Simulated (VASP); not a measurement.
GaAgSe2: density of states with MS2

Crystal: GaAgSe2.

```
Ag Se Ga
1.0
    -2.99605    2.99605    5.44150
     2.99605   -2.99605    5.44150
     2.99605    2.99605   -5.44150
Ag Se Ga
2 4 2
Direct
  0.75000 0.25000 0.50000
  0.00000 0.00000 0.00000
  0.16330 0.62500 0.03830
  0.87500 0.83670 0.46170
  0.58670 0.12500 0.96170
  0.37500 0.41330 0.53830
  0.25000 0.75000 0.50000
  0.50000 0.50000 0.00000
```

```yaml
Program: VASP 6.6.1
Task: density of states
Functional: MS2
Potentials_or_basis: VASP PAW PBE potentials, release 64 (Ag, Se, Ga_d)
Cutoff: 520 eV
k_mesh: 6 × 6 × 6
Occupations: tetrahedron
Spin: no spin polarisation
Further_INCAR_settings: ALGO = Normal; EDIFF = 1e-06; NBANDS = 46
```

```yaml
Pressure: 0.7 GPa
Largest_force: 0.420 eV/Å
Band_gap_on_the_k_mesh: 0.84 eV, direct
Valence_electrons_inside_the_program's_atomic_spheres: Ag 9.87; Se 3.91; Ga 11.66
```

Forces on the atoms (eV/Å):
```
Ag   0.000  0.000  0.000
Ag   0.000  0.000  0.000
Se   0.000 -0.420  0.000
Se   0.420  0.000  0.000
Se   0.000  0.420  0.000
Se  -0.420  0.000  0.000
Ga   0.000  0.000  0.000
Ga   0.000  0.000  0.000
```

Stress tensor (GPa, compression positive):
```
0.67 0.00 0.00
0.00 0.67 0.00
0.00 0.00 0.81
```

Levels at points of the mesh, in eV from the valence-band top:
| k point | band 34 | band 35 | band 36 | band 37 | band 38 | band 39 |
| --- | --- | --- | --- | --- | --- | --- |
| (0.00, 0.00, 0.00) | -0.24 | -0.24 | 0.00 | 0.84 | 2.63 | 3.28 |
| (0.50, 0.00, 0.00) | -1.45 | -0.73 | -0.36 | 2.82 | 3.23 | 4.03 |
| (0.50, 0.50, 0.00) | -0.81 | -0.50 | -0.50 | 2.13 | 2.13 | 3.76 |
| (0.50, 0.50, 0.50) | -1.27 | -0.87 | -0.87 | 2.97 | 2.97 | 3.05 |

States per cell in windows of 1 eV (zero at the valence-band top; states under -8 eV left out):
```
from (eV)  total  Ag1_d  Ag2_d  Se3_p  Se4_p  Se5_p  Se6_p
     -8.0   0.68   0.00   0.00   0.04   0.04   0.04   0.04
     -7.0   2.51   0.05   0.05   0.14   0.14   0.14   0.14
     -6.0   0.81   0.02   0.02   0.05   0.05   0.05   0.05
     -5.0   5.28   0.67   0.67   0.36   0.36   0.36   0.36
     -4.0  15.06   3.94   3.94   0.72   0.72   0.72   0.72
     -3.0   8.62   2.84   2.84   0.24   0.24   0.24   0.24
     -2.0   6.97   1.23   1.23   0.46   0.46   0.46   0.46
     -1.0   4.41   0.61   0.61   0.40   0.40   0.40   0.40
      0.0   0.00   0.00   0.00   0.00   0.00   0.00   0.00
      1.0   0.13   0.00   0.00   0.01   0.01   0.01   0.01
      2.0   2.53   0.03   0.03   0.12   0.12   0.12   0.12
      3.0   4.68   0.06   0.06   0.13   0.13   0.13   0.13
      4.0   3.64   0.04   0.04   0.10   0.10   0.10   0.10
      5.0   5.32   0.05   0.05   0.16   0.16   0.16   0.16
      6.0   3.67   0.04   0.04   0.11   0.11   0.11   0.11
      7.0   0.01   0.00   0.00   0.00   0.00   0.00   0.00
```

Run time: 17 min on 1 thread of Intel(R) Xeon(R) 6975P-C (Granite Rapids), on a shared host, peak memory 0.58 GiB.

Caveat: the PAW data sets were made with another functional, which shifts forces and pressure a little.
